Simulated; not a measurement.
SnSe: single point with PBE

The system is SnSe.

```
CELL_PARAMETERS angstrom
0.00000 3.01000 3.01000
3.01000 0.00000 3.01000
3.01000 3.01000 0.00000
ATOMIC_POSITIONS crystal
Sn 0.98160 0.00231 0.00640
Se 0.49638 0.50511 0.50362
```

The cell isn't the ideal one: atoms moved at random, drawn with an rms of 0.05 Å.

| Quantity | Value |
| --- | --- |
| Program | unnamed code |
| Task | single point |
| Functional | PBE |
| Potentials or basis | all-electron LAPW, scalar-relativistic |
| Cutoff | 199 eV (chosen from the basis error) |
| Basis error allowed | 0.001 eV/atom |
| k mesh | 8 × 8 × 8 |
| Occupations | fermi-dirac, width 0.05 eV |
| Spin | no spin polarisation |

```json
{
 "Pressure": "1.0 GPa",
 "Largest force": "0.008 eV/Å",
 "Band gap on the k mesh": "0.57 eV, direct",
 "Loewdin charges": "Sn +0.32; Se -0.27 e"
}
```

Forces in eV/Å, atoms in the order of the input:
```
Sn   0.000  0.004  0.007
Se   0.000 -0.004 -0.007
```

Levels at points of the mesh, in eV from the valence-band top:
```tsv
k point	band 19	band 20	band 21	band 22	band 23	band 24	band 25	band 26	band 27	band 28
(0.00, 0.00, 0.00)	-13.88	-5.07	-2.20	-2.19	-2.19	4.28	4.29	4.32	5.87	5.90
(0.00, 0.00, -0.50)	-12.95	-8.05	-1.96	-1.96	0.00	0.57	1.26	1.28	8.24	10.13
(0.00, -0.50, -0.50)	-12.67	-6.01	-5.47	-3.64	-3.63	3.00	5.35	5.38	5.96	10.47
(-0.50, 0.00, 0.00)	-12.95	-8.04	-1.97	-1.95	-0.03	0.60	1.25	1.27	8.23	10.15
(-0.50, 0.00, -0.50)	-12.67	-6.04	-5.44	-3.64	-3.64	3.01	5.36	5.37	5.97	10.47
(-0.50, -0.50, 0.00)	-12.67	-6.07	-5.41	-3.64	-3.64	3.02	5.35	5.36	5.97	10.47
```

Run time: 61 s on 1 thread of Arm Neoverse V1, with other jobs on the host, peak memory 0.47 GiB.

Caveat: spin-orbit coupling is left out, which moves the levels of the heavy elements. A k mesh can miss the band edges.
